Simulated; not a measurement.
BeSO4 (distorted cell), a single point

With the program's Python interface.

Typed at the interpreter:
```pycon
>>> import warnings
>>> import dft as az
>>> import numpy as np
>>> import pandas as pd
>>> from pymatgen.core import Structure
>>> from scipy.ndimage import map_coordinates
>>> warnings.simplefilter("ignore", az.DeckWarning)
>>> beso4 = (
...     az.Lattice.of((-2.245, 2.245, 3.45), (2.245, -2.245, 3.45), (2.245, 2.245, -3.45))
...     .atom("Be", (0.72996, 0.22951, 0.48447))
...     .atom("S", (0.99897, 6e-05, 0.01386))
...     .atom("O", (0.36887, 0.01206, 0.10669))
...     .atom("O", (0.01471, 0.10759, 0.37225))
...     .atom("O", (0.92005, 0.24714, 0.89122))
...     .atom("O", (0.72693, 0.6365, 0.62316))
... )
>>> beso4.resolved().tree()["lattice"]
((-2.245, 2.245, 3.45), (2.245, -2.245, 3.45), (2.245, 2.245, -3.45))
>>> # the calculation
>>> setup = (
...     beso4.calculation()
...     .functional(az.Functional.R2SCAN)
...     .kpoints(4, 4, 4, center="gamma")
...     .occupations("fixed")
...     .density()  # keep the density on its grid
...     .forces()  # minus the gradient of the free energy
...     .bader_charges()  # charges by zero-flux basins
... )
>>> with warnings.catch_warnings(record=True) as caught:
...     warnings.simplefilter("always")
...     outcome = setup.run()
...
>>> print("warnings raised:", sorted(w.category.__name__ for w in caught) or "none")
warnings raised: ['DeckWarning', 'PlacementWarning']
>>> data = outcome.report
>>> type(outcome).__name__, type(data).__name__
('RunOutcome', 'dict')
>>> for key in ("converged", "n_iterations", "n_electrons", "n_kpoints", "n_pw", "n_symmetry_ops", "free_energy_ev", "fermi_energy_ev"):
...     print(f"{key:18s} {data[key]}")
...
converged          True
n_iterations       8
n_electrons        32.0
n_kpoints          36
n_pw               1769
n_symmetry_ops     1
free_energy_ev     -3274.1729475208726
fermi_energy_ev    1.8510480762234747
>>> final = Structure(outcome.lattice.cell_ang, [s.symbol for s in outcome.lattice.sites], [s.position_frac for s in outcome.lattice.sites])
>>> # smooth valence density along the shortest bond of atom 0
>>> rho = outcome.density()
>>> total = sum(channel.density_e_per_ang3 for channel in rho.channels[:2])
>>> grid_cell = np.asarray(rho.fft_grid_basis) @ outcome.lattice.cell_ang
>>> partner = min(final.get_neighbors(final[0], 5.0), key=lambda n: n.nn_distance)
>>> line = np.linspace(final[0].coords, partner.coords, 9)
>>> points = (line @ np.linalg.inv(grid_cell)) * rho.dims
>>> values = map_coordinates(total, points.T, order=3, mode="grid-wrap")
>>> print(f"from {final[0].specie} to {partner.specie}, {partner.nn_distance:.3f} A")
from Be to O, 1.458 A
>>> for t, value in zip(np.linspace(0, partner.nn_distance, 9), values):
...     print(f"{t:7.3f} A  {value:9.4f} e/A^3")
...
  0.000 A     0.0460 e/A^3
  0.182 A     0.1104 e/A^3
  0.365 A     0.3228 e/A^3
  0.547 A     0.7049 e/A^3
  0.729 A     1.3851 e/A^3
  0.911 A     2.8334 e/A^3
  1.094 A     5.1993 e/A^3
  1.276 A     7.1551 e/A^3
  1.458 A     7.6901 e/A^3
>>> atom = int(np.linalg.norm(data["forces_ev_ang"], axis=1).argmax())
>>> print("force on atom", atom, "by term (eV/A)")
force on atom 1 by term (eV/A)
>>> for term, rows in data["force_terms_ev_ang"].items():
...     if np.abs(rows[atom]).max() > 1e-6:
...         print(f"  {term:26s}", np.round(rows[atom], 4))
...
  ewald                      [-16.469    1.3371 -20.7335]
  local_pseudopotential      [12.8378 -3.1276 22.7252]
  nonlocal_pseudopotential   [-0.8771  0.096   1.6096]
  augmentation               [-0.0365 -0.0319 -0.0026]
  nlcc                       [ 2.447e-01  1.000e-04 -1.503e-01]
  augmentation_tail          [0. 0. 0.]
  scf_correction             [-0.0003 -0.0003  0.0005]
>>> print("net force on the cell:", np.round(np.sum(data["forces_ev_ang"], axis=0), 6) + 0.0)
net force on the cell: [-1.9e-05 -2.3e-05  3.3e-05]
>>> # forces in eV per angstrom
>>> print("forces (eV/A)")
forces (eV/A)
>>> for site, force in zip(outcome.lattice.sites, data["forces_ev_ang"]):
...     print(f"  {site.symbol:2s} {force[0]:9.4f} {force[1]:9.4f} {force[2]:9.4f}")
...
  Be    1.1134    1.3317    1.1731
  S    -4.3004   -1.7266    3.4488
  O    -0.8573   -2.0917   -3.8480
  O     0.8787    0.5215   -0.1452
  O     1.3637    0.3985   -2.2746
  O     1.8020    1.5667    1.6459
>>> basins = outcome.bader_charges()
>>> frame = pd.DataFrame([(a.symbol, a.partial_charge_e, a.basin.volume_ang3) for a in basins.atoms], columns=["atom", "charge (e)", "volume (A^3)"])
>>> frame.round(3)
  atom  charge (e)  volume (A^3)
0   Be       1.770         1.282
1    S       4.031         3.761
2    O      -1.455        15.846
3    O      -1.470        15.839
4    O      -1.473        15.855
5    O      -1.404        16.388
>>> print("sum of charges", round(frame["charge (e)"].sum(), 4), " sum of volumes", round(frame["volume (A^3)"].sum(), 3))
sum of charges 0.0  sum of volumes 68.97
```

Total energies depend on the potentials; only differences at equal settings carry meaning. A total without «per atom» is that of the cell as typed. With fixed filling the reported Fermi level is the top filled level among the k-points of the SCF. An absolute Fermi energy rests on an arbitrary zero of the periodic potential and has no direct meaning. Bader volumes count only the part of each basin above a small density, so their sum can fall short of the cell. The fields are valence quantities on the plane-wave grid; their values near the nuclei depend on the potentials. The cell is a database structure, distorted on purpose. Hardware and time: 66 s on 1 thread of Arm Neoverse V2, with other jobs on the host, peak memory 0.63 GiB.
